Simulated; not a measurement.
## HfTc, space group Pm-3m: an equation of state with a fit, step by step

Computed with an electronic-structure code through its Python package.

The cells in order, each with its output:

```python
import dft
import numpy as np
from scipy.optimize import curve_fit
```

```python
VECTORS = np.array([
    [3.27, 0.0, 0.0],
    [0.0, 3.27, 0.0],
    [0.0, 0.0, 3.27],
])
SITES = [
    ("Hf", (0.0, 0.0, 0.0)),
    ("Tc", (0.5, 0.5, 0.5)),
]
```

```python
def on_lattice(cell):
    crystal = dft.Crystal(lattice=dft.Lattice.of(cell))
    for symbol, position in SITES:
        crystal = crystal.atom(symbol, position)
    return crystal
```

```python
def vinet(v, e0, v0, b0, b1):
    eta = (v / v0) ** (1 / 3)
    return e0 + 2 * b0 * v0 / (b1 - 1) ** 2 * (2 - (5 + 3 * b1 * (eta - 1) - 3 * eta) * np.exp(-1.5 * (b1 - 1) * (eta - 1)))
```

```python
# uniform scaling of the cell
volumes, energies, pressures = [], [], []
for scale in np.linspace(0.9, 1.1, 9):
    cell = VECTORS * scale ** (1 / 3)
    base = (
        on_lattice(cell).calculation()
        .functional("lda")
        .pseudopotentials("paw")
        .occupations("Fermi-Dirac", width=150 * dft.meV)
        .basis(600)
        .kpoints(7, 7, 7)
        .stress()
    )
    summary = base.run(threads=1).report
    volumes.append(abs(np.linalg.det(cell)) / len(SITES))
    energies.append(summary["free_energy_ev"] / len(SITES))
    pressures.append(np.trace(summary["stress_gpa"]) / 3)
    print(f"V = {volumes[-1]:8.4f} A^3/atom  F = {energies[-1]:.5f} eV/atom  P = {pressures[-1]:8.3f} GPa")

guess = (min(energies), volumes[int(np.argmin(energies))], 0.5, 4.5)
(e0, v0, b0, b1), _ = curve_fit(vinet, np.array(volumes), np.array(energies), p0=guess, maxfev=20000)
print(f"Vinet fit: V0 = {v0:.4f} A^3/atom, B0 = {160.21766 * b0:.1f} GPa, B1 = {b1:.2f}")
print("largest residual", round(1000 * float(np.abs(vinet(np.array(volumes), e0, v0, b0, b1) - energies).max()), 3), "meV/atom")
```

    V =  15.7346 A^3/atom  F = -10379.54110 eV/atom  P =    9.573 GPa
    V =  16.1717 A^3/atom  F = -10379.55824 eV/atom  P =    3.138 GPa
    V =  16.6087 A^3/atom  F = -10379.55895 eV/atom  P =   -2.492 GPa
    V =  17.0458 A^3/atom  F = -10379.54528 eV/atom  P =   -7.425 GPa
    V =  17.4829 A^3/atom  F = -10379.51900 eV/atom  P =  -11.747 GPa
    V =  17.9200 A^3/atom  F = -10379.48167 eV/atom  P =  -15.532 GPa
    V =  18.3570 A^3/atom  F = -10379.43469 eV/atom  P =  -18.841 GPa
    V =  18.7941 A^3/atom  F = -10379.37926 eV/atom  P =  -21.728 GPa
    V =  19.2312 A^3/atom  F = -10379.31648 eV/atom  P =  -24.242 GPa
    Vinet fit: V0 = 16.4083 A^3/atom, B0 = 210.1 GPa, B1 = 3.94
    largest residual 0.006 meV/atom

A third-order Birch-Murnaghan fit through the 9 points (the script's own form differs a little) has its minimum at 16.41 Å³ an atom, 6.1 % below the typed cell, with a bulk modulus of 210 GPa and dB/dP = 4.0. From that minimum the energy rises by 19.4 meV an atom on the compressed side and 244.1 meV on the expanded side. The window is off centre, so dB/dP is rough.

Caveats:
- Total energies depend on the potentials; only differences at equal settings carry meaning.
- The run is spin-unpolarised.
- For a metal this k-point mesh is coarse: on a finer one energies can move by several to tens of meV an atom and pressures by half a GPa or more, differences at one mesh by less.
- The smearing is wide enough that free energy and stress hold a thermal part of the electrons.
- Pressure is positive in compression.
- Spin-orbit coupling, which matters for elements this heavy, is left out.
- At these settings the cell as given stands under about -12 GPa, so it isn't at this functional's equilibrium volume.
- The structure is a deposited one; some such entries were measured under pressure or heat, so a shift against it needn't be the functional's error alone.
- Finished in 18 s on 1 thread of Intel(R) Xeon(R) Platinum 8259CL CPU @ 2.50GHz (Skylake/Cascade Lake), on a shared host, peak memory 0.48 GiB.

(Lines on the test bed's own set-up are left out of the output.)
